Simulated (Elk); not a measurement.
Crystal: LiH.

```xyz
2
Lattice="0.0000 2.0368 2.0368 2.0368 0.0000 2.0368 2.0368 2.0368 0.0000" Properties=species:S:1:pos:R:3 pbc="T T T"
Li    0.0000    0.0000    0.0000
H     2.0368    2.0368    2.0368
```

Base run:

| Quantity | Value |
| --- | --- |
| Program | Elk 11.2.3 (patched build) |
| Functional | TB-mBJ |
| Potentials or basis | APW+lo |
| rgkmax | 8 |
| k mesh | 11 × 11 × 11 |
| Occupations | fermi-dirac, width 0.05 eV |
| Spin | no spin polarisation |

Its results: band gap on the k mesh 5.22 eV, direct.

Task: The run is repeated on the same cell with these changes: functional from TB-mBJ to PBEsol. What comes out?

Result: Band gap on the k mesh 2.97 eV, direct.

Caveats: the mesh misses the band edges, which the band path finds closer together; this is a model potential without an energy functional, so only levels have meaning (some runs).

Not every run made on this cell is shown here.

Wall time of the runs with 2 atoms in the input: PBEsol band structure, 8.8 s; TB-mBJ band structure, 12 s. They ran on 4 threads of Arm Neoverse V1. Launch command: `OMP_NUM_THREADS=4 elk`. This isn't a like-for-like benchmark. The hosts were shared, so the times are rough.
